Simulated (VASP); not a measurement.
# SnIr (P6_3/mmc) in VASP: electric field gradients with PBE

Aim: the electric field gradients of SnIr with PBE.

All numbers are computed with VASP 6.6.1; they aren't measurements. Logs are shortened: lines on timing, memory, paths and dates and some standing lists are left out, and cuts for length are marked.

### 1 The crystal as given

It takes space group P6_3/mmc (No. 194, hexagonal). The conventional cell has a = 3.980 Å, b = 3.980 Å, c = 5.630 Å, α = 90.00°, β = 90.00°, γ = 120.00°. Around Sn (site symmetry -6m2) lie 6 Ir at 2.69 Å. Around Ir (site symmetry -3m) lie 6 Sn at 2.69 Å and 2 Ir at 2.81 Å.

### 2 Electric field gradients, PBE

INCAR

```
PREC = Accurate
ENCUT = 520
EDIFF = 1E-8
ISMEAR = -1
SIGMA = 0.05
LREAL = F
LASPH = T
NELM = 100
ALGO = Fast
ISIF = 2
LWAVE = F
LCHARG = F
GGA = PE
LEFG = T
NBANDS = 31
```

KPOINTS

```
regular mesh
0
Gamma
  11 11 7
```

POSCAR

```
SnIr
1.0
    3.9799995206      0.0000000000      0.0000000000
   -1.9899997603      3.4467806919      0.0000000000
    0.0000000000      0.0000000000      5.6300000000
Sn Ir
2 2
Direct
    0.3333333333      0.6666666667      0.2500000000
    0.6666666667      0.3333333333      0.7500000000
    0.0000000000      0.0000000000      0.0000000000
    0.0000000000      0.0000000000      0.5000000000
```

Potentials or basis: VASP PAW PBE potentials, release 64 (Sn_d, Ir).

Command:

```sh
$ cat potpaw_PBE.64/Sn_d/POTCAR potpaw_PBE.64/Ir/POTCAR > POTCAR
$ mpirun -np 1 vasp_std > vasp.out
```

OUTCAR:

```text
PREC = Accurate
   ENCUT = 520
   EDIFF = 1E-8
   ISMEAR = -1
   LREAL = F
   LASPH = T
   NELM = 100
   ISIF = 2
   GGA = PE

 ion  position               nearest neighbor table
   1  0.333  0.667  0.250-   3 2.69   4 2.69   3 2.69   4 2.69   3 2.69   4 2.69   2 3.63   2 3.63
                             2 3.63   2 3.63   2 3.63   2 3.63
   2  0.667  0.333  0.750-   3 2.69   4 2.69   3 2.69   4 2.69   3 2.69   4 2.69   1 3.63   1 3.63
                             1 3.63   1 3.63   1 3.63   1 3.63
   3  0.000  0.000  0.000-   1 2.69   2 2.69   2 2.69   1 2.69   2 2.69   1 2.69   4 2.81   4 2.81

   4  0.000  0.000  0.500-   1 2.69   2 2.69   2 2.69   1 2.69   2 2.69   1 2.69   3 2.81   3 2.81

  LATTYP: Found a hexagonal cell.
 ALAT       =     3.9799995206
 C/A-ratio  =     1.4145730347

  Lattice vectors:

 A1 = (   3.9799995206,   0.0000000000,   0.0000000000)
 A2 = (  -1.9899997603,   3.4467806919,   0.0000000000)
 A3 = (   0.0000000000,   0.0000000000,   5.6300000000)

Analysis of symmetry for initial positions (statically):
=====================================================================
 Subroutine PRICEL returns:
 Original cell was already a primitive cell.

 Routine SETGRP: Setting up the symmetry group for a
 hexagonal supercell.

 Subroutine GETGRP returns: Found 24 space group operations
 (whereof 12 operations were pure point group operations)
 out of a pool of 24 trial point group operations.

The static configuration has the point symmetry D_3d.
 The point group associated with its full space group is D_6h.

Analysis of symmetry for dynamics (positions and initial velocities):
=====================================================================
 Subroutine PRICEL returns:
 Original cell was already a primitive cell.

 Routine SETGRP: Setting up the symmetry group for a
 hexagonal supercell.

 Subroutine GETGRP returns: Found 24 space group operations
 (whereof 12 operations were pure point group operations)
 out of a pool of 24 trial point group operations.

The dynamic configuration has the point symmetry D_3d.
 The point group associated with its full space group is D_6h.

 Subroutine INISYM returns: Found 24 space group operations
 (whereof 12 operations are pure point group operations),
 and found     1 'primitive' translations

----------------------------------------------------------------------------------------

                                     Primitive cell

  volume of cell :      77.2334

  direct lattice vectors                    reciprocal lattice vectors
     3.979999521  0.000000000  0.000000000     0.251256312  0.145062899  0.000000000
    -1.989999760  3.446780692  0.000000000     0.000000000  0.290125798  0.000000000
     0.000000000  0.000000000  5.630000000     0.000000000  0.000000000  0.177619893

  length of vectors
     3.979999521  3.979999521  5.630000000     0.290125798  0.290125798  0.177619893

  position of ions in fractional coordinates (direct lattice)
     0.333333333  0.666666667  0.250000000
     0.666666667  0.333333333  0.750000000
     0.000000000  0.000000000  0.000000000
     0.000000000  0.000000000  0.500000000

  ion indices of the primitive-cell ions
   primitive index   ion index
                 1           1
                 2           2
                 3           3
                 4           4

----------------------------------------------------------------------------------------

 KPOINTS: regular mesh

Automatic generation of k-mesh.
 Grid dimensions read from file:
 generate k-points for:   11   11    7

[... 47 lines left out ...]
   total plane-waves  NPLWV =  37800
   dimension x,y,z NGX =    30 NGY =   30 NGZ =   42
   dimension x,y,z NGXF=    60 NGYF=   60 NGZF=   84
   ions per type =               2   2
   NGX,Y,Z   is equivalent  to a cutoff of  12.53, 12.53, 12.40 a.u.
   NGXF,Y,Z  is equivalent  to a cutoff of  25.06, 25.06, 24.80 a.u.
 SYSTEM =  unknown system
   PREC   = accura    normal or accurate (medium, high low for compatibility)
   ISTART =      0    job   : 0-new  1-cont  2-samecut
   ICHARG =      2    charge: 1-file 2-atom 10-const
   ISPIN  =      1    spin polarized calculation?
   LNONCOLLINEAR =      F non collinear calculations
   LSORBIT =      F    spin-orbit coupling
   LASPH  =      T    aspherical Exc in radial PAW
   ENCUT  =  520.0 eV  38.22 Ry    6.18 a.u.   7.40  7.40 10.47*2*pi/ulx,y,z
   NELM   =    100;   NELMIN=  2; NELMDL= -5     # of ELM steps
   EDIFF  = 0.1E-07   stopping-criterion for ELM
   LREAL  =      F    real-space projection
   EDIFFG = 0.1E-06   stopping-criterion for IOM
   NSW    =      0    number of steps for IOM
   IBRION =     -1    ionic relax: 0-MD 1-quasi-New 2-CG
   NFREE  =      0    steps in history (QN), initial steepest desc. (CG)
   ISIF   =      2    stress and relaxation
   ISYM   =      2    0-nonsym 1-usesym 2-fastsym
   POTIM  = 0.5000    time-step for ionic-motion
   TEBEG  =    0.0;   TEEND  =   0.0 temperature during run
   PSTRESS=    0.0 pullay stress
   NELECT =      46.0000    total number of electrons
   NUPDOWN=      -1.0000    fix difference up-down
   EMIN   =  10.00;   EMAX   =-10.00  energy-range for DOS
   EFERMI =   0.00;   METHOD = LEGACY
   ISMEAR =    -1;   SIGMA  =   0.05  broadening in eV -4-tet -1-fermi 0-gaus
   EFERMI_NEDOS =   21; number of points for ismear=-14 and -15
   IALGO  =     68    algorithm
   IMIX   =      4    mixing-type and parameters
     AMIX     =   0.40;   BMIX     =  1.00
     AMIX_MAG =   1.60;   BMIX_MAG =  1.00
  volume/ion in A,a.u.               =      19.31       130.30
  Fermi-wavevector in a.u.,A,eV,Ry     =   1.377397  2.602903 25.813274  1.897222
  Thomas-Fermi vector in A             =   2.502554
   LORBIT       =      0    0 simple, 1 ext, 2 COOP (PROOUT), +10 PAW based schemes
   GGA     = PE    functional components
   LHFCALC =     F    Hartree Fock is set to
   AEXX    =    0.0000 exact exchange contribution
   IVDW    =     0    specifies the selected vdW correction
   LEPSILON=     F    determine dielectric tensor
   LRPA    =     F    only Hartree local field effects (RPA)
 non-spin polarized calculation
 RMM-DIIS sequential band-by-band and
  energy-cutoff  :      520.00
  volume of cell :       77.23
 maximum number of plane-waves:      2109
 NGX is ok and might be reduce to    30
   NGX = 15   NGY = 15   NGZ = 21

 number of electron      46.0000009 magnetization

 Free energy of the ion-electron system (eV)
  ---------------------------------------------------
  ext. energy  EPLUGINS =         0.00000000
  ---------------------------------------------------
  free energy    TOTEN  =       -26.22641983 eV

  energy without entropy =      -26.21335165  energy(sigma->0) =      -26.21988574

 E-fermi :   8.8895     XC(G=0): -11.9176

 val. band max:        8.8882499316   @ k =   0.2727   0.0000   0.1429
 cond. band min:       8.9262850794   @ k =   0.3636   0.2727   0.2857
 fundamental gap:      0.0380351478
 Fermi energy:         8.8894909811

 k-point     1 :       0.0000    0.0000    0.0000
  band No.  band energies     occupation
      1     -12.2734      2.00000
      2     -12.2734      2.00000
      3     -12.2020      2.00000
      4     -12.2020      2.00000
      5     -12.1994      2.00000
      6     -12.1960      2.00000
[... 805 lines left out ...]
     30      16.4249      0.00000
     31      17.3645      0.00000

 [... further k-points ...]

------------------------ aborting loop because EDIFF is reached ----------------------------------------

  FORCE on cell =-STRESS in cart. coord.  units (eV):
  Direction    XX          YY          ZZ          XY          YZ          ZX
  --------------------------------------------------------------------------------------
  -------------------------------------------------------------------------------------
  Total        2.6045056      2.6045056      2.3989545      0.0000000     -0.0000000      0.0000000
  in kB       54.0294826     54.0294826     49.7654025      0.0000000     -0.0000000      0.0000000
  external PRESSURE =      52.6081226 kB  Pullay stress =       0.0000000 kB

 VOLUME and BASIS-vectors are now :
 -----------------------------------------------------------------------------
  energy-cutoff  :      520.00
  volume of cell :       77.23
      direct lattice vectors                 reciprocal lattice vectors
     3.979999521  0.000000000  0.000000000     0.251256312  0.145062899  0.000000000
    -1.989999760  3.446780692  0.000000000     0.000000000  0.290125798  0.000000000
     0.000000000  0.000000000  5.630000000     0.000000000  0.000000000  0.177619893

 POSITION                                       TOTAL-FORCE (eV/Angst)
 -----------------------------------------------------------------------------------
     -0.00000      2.29785      1.40750         0.000000     -0.000000      0.000000
      1.99000      1.14893      4.22250        -0.000000      0.000000      0.000000
      0.00000      0.00000      0.00000         0.000000      0.000000      0.000000
      0.00000      0.00000      2.81500         0.000000      0.000000      0.000000
 -----------------------------------------------------------------------------------
    total drift:                               -0.000000      0.000000      0.000000

  FREE ENERGIE OF THE ION-ELECTRON SYSTEM (eV)
  ---------------------------------------------------
  free  energy   TOTEN  =       -26.2264198306 eV

  energy  without entropy=      -26.2133516509  energy(sigma->0) =      -26.21988574

 Electric field gradients (V/A^2)
---------------------------------------------------------------------
 ion       V_xx      V_yy      V_zz      V_xy      V_xz      V_yz
---------------------------------------------------------------------
   1     -29.946   -29.949    59.895    -0.003     0.000     0.000
   2     -29.946   -29.949    59.895    -0.003    -0.000    -0.000
   3     164.172   164.172  -328.345     0.000    -0.000     0.000
   4     164.172   164.172  -328.345     0.000     0.000    -0.000
---------------------------------------------------------------------

 Electric field gradients after diagonalization (V/A^2)
 (convention: |V_zz| > |V_xx| > |V_yy|)
----------------------------------------------------------------------
 ion       V_xx      V_yy      V_zz     asymmetry (V_yy - V_xx)/ V_zz
----------------------------------------------------------------------
   1     -29.951   -29.944    59.895       0.000
   2     -29.951   -29.944    59.895       0.000
   3     164.173   164.172  -328.345       0.000
   4     164.173   164.172  -328.345       0.000
----------------------------------------------------------------------

           NMR quadrupolar parameters

 Cq : quadrupolar parameter    Cq=e*Q*V_zz/h
 eta: asymmetry parameters     (V_yy - V_xx)/ V_zz
 Q  : nuclear electric quadrupole moment in mb (millibarn)
----------------------------------------------------------------------
 ion       Cq(MHz)       eta       Q (mb)
----------------------------------------------------------------------
   1       0.145       0.000       1.000
   2       0.145       0.000       1.000
   3      -0.794       0.000       1.000
   4      -0.794       0.000       1.000
----------------------------------------------------------------------
```

Run time: 2.7 min. Hardware: 1 thread of AMD EPYC 7R13 (Zen 3), shared host; peak memory 0.25 GiB.

What came out:

```yaml
Free_energy: -26.2264 eV
Pressure: 5.3 GPa
Band_gap_on_the_k_mesh: none (metal or under the smearing width)
```

Stress tensor (GPa, compression positive):
```
5.40 0.00 0.00
0.00 5.40 0.00
0.00 0.00 4.98
```

Electric field gradients, principal values (V/Å²):
```tsv
atom	Vxx	Vyy	Vzz
1 Sn	-29.944	-29.951	59.895
2 Sn	-29.944	-29.951	59.895
3 Ir	164.172	164.173	-328.345
4 Ir	164.172	164.173	-328.345
```
